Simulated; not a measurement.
Crystal: PbS (Galena).

```xyz
2
Lattice="0.0000 2.9657 2.9657 2.9657 0.0000 2.9657 2.9657 2.9657 0.0000" Properties=species:S:1:pos:R:3 pbc="T T T"
Pb    0.0000    0.0000    0.0000
S     2.9657    2.9657    2.9657
```

Base run:

| Quantity | Value |
| --- | --- |
| Program | unnamed code |
| Functional | PBE |
| Potentials or basis | all-electron LAPW, scalar-relativistic |
| Cutoff | 178 eV (chosen from the basis error) |
| Basis error allowed | 0.001 eV/atom |
| k mesh | 8 × 8 × 8 |
| Occupations | gaussian, width 0.013 eV |
| Spin | no spin polarisation |

Its results: band gap on the k mesh 0.36 eV, direct; pressure 2.2 GPa.

Problem. The run is repeated on the same cell with these changes: functional from PBE to r2SCAN; occupations from gaussian, width 0.013 eV to fermi-dirac, width 0.05 eV. What comes out?

Solution. Band gap on the k mesh 0.61 eV, direct; pressure 1.3 GPa.

Caveats: spin-orbit coupling is left out, which as a rule narrows the gap of such compounds by several tenths of an eV.

Wall times with 2 atoms in the input: PBE single point, 5.4 s; r2SCAN band structure, 11 s. They ran on one thread of AMD EPYC 7R43 (Zen 3). The times give a sense of scale, and aren't a controlled comparison. The hosts were shared with other jobs. The program was a development build.
